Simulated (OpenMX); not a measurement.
# TlCl under changes of volume

One of the cells (28.179 Å³/atom); the others are scaled copies at fixed shape and fractional positions:

```xyz
2
Lattice="3.8340 0.0000 0.0000 0.0000 3.8340 0.0000 0.0000 0.0000 3.8340" Properties=species:S:1:pos:R:3 pbc="T T T"
Tl    0.0000    0.0000    0.0000
Cl    1.9170    1.9170    1.9170
```

* Program: OpenMX 3.8.5
* Functional: PBE
* Potentials or basis: OpenMX 2013 PBE set, Tl8.0-s3p2d2f2, Cl7.0-s3p2d2f1, fixed grid of 50 × 50 × 50 points
* k mesh: 7 × 7 × 7
* Occupations: fermi-dirac, width 0.05 eV
* Spin: no spin polarisation

```csv
volume (Å³/atom),energy over the lowest point (meV/atom),gap on the mesh (eV)
26.488,34.51,2.46
27.052,23.25,2.48
27.615,?,?
28.179,8.13,2.53
28.743,3.68,2.56
29.306,1.06,2.58
29.870,0.00,2.60
```

Q: What does the run at 27.615 Å³/atom give?

A: Energy over the lowest point 14.53 meV/atom; gap on the mesh 2.51 eV.

Worked out: A Birch-Murnaghan fit of order 3 (a polynomial in V^(-2/3)) to the other rows has its minimum at 30.00 Å³/atom, just outside them, with B0 = V·E''(V) = 21 GPa and B' = 5.3. It gives 14.56 meV/atom at 27.615 Å³/atom, against the run's 14.53. A straight line through the other rows of the gap, of slope 1.2 eV per unit of ln V (its deformation potential), gives 2.51 eV, against the run's 2.51.

Energies are extrapolated to zero smearing.

Caveats: spin-orbit coupling is left out, which as a rule narrows the gap of such compounds by several tenths of an eV; an odd mesh through Γ misses points on the zone boundary, where band edges often lie; the basis of atomic orbitals isn't converged, which shifts pressures, moduli and gaps.

Cost: 7 timed runs behind this (PBE single point; inputs of 2 atoms) needed 2.1 to 2.5 min of wall time each (median 2.2 min), on one thread of Arm Neoverse V2. Launch command: `openmx TlCl.dat -nt 1 > TlCl.std`. The hosts were shared with other jobs, which can slow a run.
